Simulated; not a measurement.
**ScTe: 30 steps of 3.0 fs from 1200 K**

Computed with DFT, PBE, all-electron LAPW, scalar-relativistic.

Command: `dft run input.yaml --threads 2 --pin off --max-ram 6144MiB --backend cpu --events-out ev --progress --plain --runs-dir out` The run took 16 min on 2 threads of Arm Neoverse V1, on a shared host, peak memory 0.56 GiB.

```yaml
crystal:
  lattice:
    - [4.122, 0.0, 0.0]
    - [-2.061, 3.5697567144, 0.0]
    - [0.0, 0.0, 6.735]
  atoms:
    - { symbol: Sc, position: [0.0, 0.0, 0.0] }
    - { symbol: Sc, position: [0.0, 0.0, 0.5] }
    - { symbol: Te, position: [0.3333333333, 0.6666666667, 0.25] }
    - { symbol: Te, position: [0.6666666667, 0.3333333333, 0.75] }
kpoints:
  mp_grid: { grid: [5, 5, 3] }
scf:
  occupations: { method: fermi_dirac, width: 0.08 }
hamiltonian:
  xc: pbe
  pseudopotentials: { kind: all_electron, lapw: { basis_error: 0.001 } }
output:
  forces: true
  stress: true
md:
  timestep: 3.0
  n_steps: 30
  ensemble: nve
  temperature: 1200
  initial_velocities: maxwell_boltzmann
  seed: 814761
```

Spin–orbit coupling is left out, though it moves levels of the heavy atoms by tenths of an eV or more.

The cell comes from COD entry 9008917, which wasn't checked; take it as a given geometry. It is an old determination, and later ones may differ.

Each frame lists Cartesian positions (Å) and forces (eV/Å). Free energies count from the first step, -411364.5099 eV.

Step 0 (t = 0.0 fs): E = 0.0 meV, T = 1200 K, conserved energy 0.0 meV

```
Sc    0.0000    0.0000    0.0000     0.000   0.000   0.000
Sc    0.0000    0.0000    3.3675     0.000   0.000   0.000
Te    0.0000    2.3798    1.6838     0.000   0.000   0.000
Te    2.0610    1.1899    5.0512     0.000   0.000   0.000
```

Step 1 (t = 3.0 fs): E = +5.3 meV, T = 1186 K, conserved energy 0.0 meV

```
Sc    0.0030   -0.0204    0.0027    -0.036   0.146  -0.019
Sc    0.0230    0.0084    3.3714    -0.167  -0.050  -0.031
Te    0.0012    2.3808    1.6742     0.060  -0.042   0.104
Te    2.0507    1.1932    5.0585     0.143  -0.054  -0.055
```

Step 2 (t = 6.0 fs): E = +20.8 meV, T = 1147 K, conserved energy +0.1 meV

```
Sc    0.0060   -0.0406    0.0054    -0.068   0.294  -0.037
Sc    0.0456    0.0167    3.3753    -0.327  -0.101  -0.065
Te    0.0024    2.3818    1.6647     0.115  -0.088   0.208
Te    2.0404    1.1964    5.0657     0.281  -0.105  -0.106
```

Step 3 (t = 9.0 fs): E = +45.7 meV, T = 1082 K, conserved energy +0.2 meV

```
Sc    0.0088   -0.0602    0.0080    -0.096   0.441  -0.053
Sc    0.0677    0.0248    3.3791    -0.478  -0.155  -0.102
Te    0.0037    2.3827    1.6553     0.162  -0.136   0.310
Te    2.0304    1.1995    5.0728     0.412  -0.150  -0.155
```

Step 4 (t = 12.0 fs): E = +78.9 meV, T = 998 K, conserved energy +0.3 meV

```
Sc    0.0115   -0.0789    0.0105    -0.119   0.585  -0.068
Sc    0.0888    0.0326    3.3826    -0.617  -0.210  -0.141
Te    0.0051    2.3835    1.6461     0.201  -0.184   0.410
Te    2.0206    1.2026    5.0798     0.535  -0.192  -0.202
```

Step 5 (t = 15.0 fs): E = +118.4 meV, T = 896 K, conserved energy +0.4 meV

```
Sc    0.0139   -0.0965    0.0129    -0.138   0.724  -0.081
Sc    0.1087    0.0401    3.3859    -0.744  -0.265  -0.181
Te    0.0066    2.3841    1.6373     0.233  -0.231   0.508
Te    2.0112    1.2055    5.0867     0.649  -0.229  -0.246
```

Step 6 (t = 18.0 fs): E = +162.3 meV, T = 783 K, conserved energy +0.5 meV

```
Sc    0.0161   -0.1127    0.0151    -0.151   0.855  -0.092
Sc    0.1272    0.0469    3.3889    -0.859  -0.318  -0.222
Te    0.0083    2.3846    1.6287     0.257  -0.275   0.602
Te    2.0022    1.2083    5.0934     0.753  -0.262  -0.288
```

Step 7 (t = 21.0 fs): E = +208.5 meV, T = 664 K, conserved energy +0.7 meV

```
Sc    0.0179   -0.1273    0.0172    -0.160   0.976  -0.101
Sc    0.1440    0.0532    3.3914    -0.960  -0.369  -0.261
Te    0.0102    2.3850    1.6206     0.273  -0.316   0.692
Te    1.9938    1.2109    5.0999     0.847  -0.291  -0.329
```

Step 8 (t = 24.0 fs): E = +254.7 meV, T = 545 K, conserved energy +0.8 meV

```
Sc    0.0195   -0.1399    0.0190    -0.165   1.084  -0.109
Sc    0.1589    0.0588    3.3934    -1.046  -0.416  -0.298
Te    0.0122    2.3851    1.6129     0.282  -0.353   0.776
Te    1.9859    1.2132    5.1062     0.929  -0.316  -0.369
```

Step 9 (t = 27.0 fs): E = +298.8 meV, T = 432 K, conserved energy +0.9 meV

```
Sc    0.0207   -0.1505    0.0207    -0.166   1.178  -0.115
Sc    0.1719    0.0636    3.3948    -1.118  -0.457  -0.330
Te    0.0145    2.3850    1.6058     0.284  -0.383   0.854
Te    1.9787    1.2154    5.1123     1.000  -0.338  -0.409
```

Step 10 (t = 30.0 fs): E = +338.6 meV, T = 330 K, conserved energy +1.1 meV

```
Sc    0.0216   -0.1588    0.0221    -0.164   1.255  -0.120
Sc    0.1827    0.0675    3.3956    -1.174  -0.493  -0.357
Te    0.0169    2.3846    1.5993     0.279  -0.407   0.925
Te    1.9721    1.2174    5.1180     1.059  -0.356  -0.448
```

Step 11 (t = 33.0 fs): E = +372.3 meV, T = 243 K, conserved energy +1.2 meV

```
Sc    0.0222   -0.1647    0.0233    -0.158   1.314  -0.123
Sc    0.1912    0.0704    3.3957    -1.214  -0.521  -0.375
Te    0.0195    2.3839    1.5934     0.267  -0.422   0.987
Te    1.9663    1.2191    5.1235     1.106  -0.370  -0.488
```

Step 12 (t = 36.0 fs): E = +398.3 meV, T = 177 K, conserved energy +1.2 meV

```
Sc    0.0225   -0.1680    0.0242    -0.151   1.352  -0.126
Sc    0.1974    0.0723    3.3951    -1.239  -0.542  -0.385
Te    0.0223    2.3830    1.5881     0.249  -0.430   1.040
Te    1.9612    1.2205    5.1286     1.141  -0.380  -0.529
```

Step 13 (t = 39.0 fs): E = +415.6 meV, T = 132 K, conserved energy +1.3 meV

```
Sc    0.0225   -0.1687    0.0250    -0.141   1.368  -0.129
Sc    0.2011    0.0732    3.3937    -1.247  -0.554  -0.385
Te    0.0253    2.3817    1.5836     0.225  -0.429   1.084
Te    1.9569    1.2217    5.1334     1.164  -0.385  -0.570
```

Step 14 (t = 42.0 fs): E = +423.7 meV, T = 111 K, conserved energy +1.3 meV

```
Sc    0.0222   -0.1668    0.0254    -0.131   1.361  -0.131
Sc    0.2025    0.0730    3.3916    -1.241  -0.557  -0.376
Te    0.0285    2.3802    1.5798     0.196  -0.418   1.117
Te    1.9534    1.2226    5.1378     1.176  -0.386  -0.611
```

Step 15 (t = 45.0 fs): E = +422.6 meV, T = 114 K, conserved energy +1.2 meV

```
Sc    0.0217   -0.1622    0.0256    -0.121   1.332  -0.133
Sc    0.2015    0.0717    3.3888    -1.219  -0.552  -0.356
Te    0.0317    2.3784    1.5768     0.162  -0.398   1.141
Te    1.9506    1.2233    5.1417     1.178  -0.381  -0.652
```

Step 16 (t = 48.0 fs): E = +412.8 meV, T = 139 K, conserved energy +1.2 meV

```
Sc    0.0209   -0.1551    0.0256    -0.111   1.278  -0.135
Sc    0.1981    0.0694    3.3852    -1.185  -0.538  -0.328
Te    0.0351    2.3763    1.5745     0.125  -0.369   1.155
Te    1.9487    1.2237    5.1452     1.171  -0.371  -0.692
```

Step 17 (t = 51.0 fs): E = +395.1 meV, T = 184 K, conserved energy +1.1 meV

```
Sc    0.0200   -0.1455    0.0252    -0.103   1.203  -0.137
Sc    0.1924    0.0660    3.3811    -1.137  -0.517  -0.291
Te    0.0386    2.3739    1.5730     0.086  -0.330   1.159
Te    1.9476    1.2238    5.1483     1.155  -0.355  -0.732
```

Step 18 (t = 54.0 fs): E = +371.0 meV, T = 246 K, conserved energy +1.0 meV

```
Sc    0.0188   -0.1336    0.0247    -0.097   1.105  -0.138
Sc    0.1846    0.0617    3.3764    -1.078  -0.488  -0.247
Te    0.0421    2.3714    1.5723     0.044  -0.283   1.154
Te    1.9473    1.2237    5.1508     1.131  -0.334  -0.769
```

Step 19 (t = 57.0 fs): E = +342.1 meV, T = 320 K, conserved energy +0.9 meV

```
Sc    0.0174   -0.1195    0.0238    -0.093   0.988  -0.138
Sc    0.1746    0.0564    3.3712    -1.009  -0.452  -0.198
Te    0.0456    2.3686    1.5724     0.001  -0.227   1.141
Te    1.9477    1.2234    5.1529     1.101  -0.309  -0.805
```

Step 20 (t = 60.0 fs): E = +310.3 meV, T = 402 K, conserved energy +0.7 meV

```
Sc    0.0159   -0.1036    0.0227    -0.091   0.853  -0.137
Sc    0.1627    0.0502    3.3656    -0.931  -0.411  -0.144
Te    0.0492    2.3657    1.5733    -0.044  -0.164   1.119
Te    1.9489    1.2229    5.1543     1.065  -0.278  -0.838
```

Step 21 (t = 63.0 fs): E = +277.3 meV, T = 487 K, conserved energy +0.6 meV

```
Sc    0.0142   -0.0860    0.0213    -0.091   0.702  -0.135
Sc    0.1490    0.0432    3.3597    -0.844  -0.364  -0.088
Te    0.0527    2.3627    1.5750    -0.089  -0.094   1.091
Te    1.9508    1.2222    5.1553     1.024  -0.244  -0.868
```

Step 22 (t = 66.0 fs): E = +245.2 meV, T = 570 K, conserved energy +0.5 meV

```
Sc    0.0123   -0.0670    0.0197    -0.092   0.539  -0.132
Sc    0.1337    0.0355    3.3537    -0.749  -0.313  -0.030
Te    0.0562    2.3596    1.5773    -0.135  -0.019   1.056
Te    1.9534    1.2213    5.1556     0.977  -0.207  -0.894
```

Step 23 (t = 69.0 fs): E = +215.4 meV, T = 646 K, conserved energy +0.4 meV

```
Sc    0.0102   -0.0470    0.0178    -0.094   0.366  -0.128
Sc    0.1169    0.0272    3.3476    -0.648  -0.257   0.028
Te    0.0595    2.3565    1.5804    -0.183   0.059   1.015
Te    1.9567    1.2203    5.1553     0.924  -0.168  -0.915
```

Step 24 (t = 72.0 fs):

```
Sc    0.0079   -0.0263    0.0157
Sc    0.0989    0.0184    3.3416
Te    0.0628    2.3534    1.5842
Te    1.9606    1.2191    5.1544
```

Step 25 (t = 75.0 fs): E = +168.7 meV, T = 766 K, conserved energy +0.3 meV

```
Sc    0.0055   -0.0052    0.0133    -0.094   0.007  -0.117
Sc    0.0798    0.0093    3.3357    -0.425  -0.137   0.143
Te    0.0659    2.3504    1.5887    -0.284   0.217   0.918
Te    1.9651    1.2179    5.1528     0.803  -0.087  -0.944
```

Step 26 (t = 78.0 fs): E = +153.7 meV, T = 805 K, conserved energy +0.3 meV

```
Sc    0.0029    0.0158    0.0107    -0.091  -0.171  -0.110
Sc    0.0599   -0.0002    3.3301    -0.306  -0.073   0.198
Te    0.0687    2.3476    1.5938    -0.338   0.292   0.862
Te    1.9701    1.2166    5.1506     0.734  -0.048  -0.949
```

Step 27 (t = 81.0 fs): E = +144.8 meV, T = 828 K, conserved energy +0.3 meV

```
Sc    0.0001    0.0366    0.0079    -0.084  -0.344  -0.102
Sc    0.0395   -0.0097    3.3249    -0.181  -0.006   0.250
Te    0.0714    2.3450    1.5994    -0.395   0.360   0.801
Te    1.9757    1.2153    5.1478     0.659  -0.010  -0.948
```

Step 28 (t = 84.0 fs): E = +142.2 meV, T = 835 K, conserved energy +0.3 meV

```
Sc   -0.0028    0.0567    0.0049    -0.073  -0.507  -0.094
Sc    0.0186   -0.0193    3.3202    -0.053   0.062   0.300
Te    0.0738    2.3426    1.6056    -0.454   0.420   0.734
Te    1.9816    1.2140    5.1443     0.580   0.025  -0.940
```

Step 29 (t = 87.0 fs): E = +145.4 meV, T = 826 K, conserved energy +0.3 meV

```
Sc   -0.0059    0.0758    0.0017    -0.058  -0.657  -0.084
Sc   -0.0023   -0.0288    3.3160     0.078   0.132   0.347
Te    0.0759    2.3405    1.6123    -0.516   0.469   0.661
Te    1.9880    1.2127    5.1402     0.495   0.057  -0.924
```

Step 30 (t = 90.0 fs): E = +153.8 meV, T = 805 K, conserved energy +0.4 meV

```
Sc   -0.0092    0.0936   -0.0017    -0.039  -0.791  -0.072
Sc   -0.0231   -0.0380    3.3125     0.211   0.202   0.390
Te    0.0776    2.3388    1.6195    -0.579   0.504   0.582
Te    1.9947    1.2114    5.1355     0.407   0.085  -0.900
```

Question: Give the energy and forces of step 24.

Answer: E = +189.6 meV, T = 713 K, conserved energy +0.4 meV
```
Sc    0.0079   -0.0263    0.0157    -0.095   0.188  -0.123
Sc    0.0989    0.0184    3.3416    -0.540  -0.199   0.086
Te    0.0628    2.3534    1.5842    -0.232   0.139   0.969
Te    1.9606    1.2191    5.1544     0.867  -0.128  -0.932
```

Question: What is the mean temperature over the last 16 frames?

Answer: 543 K; so short a run of so small a cell isn't equilibrated.
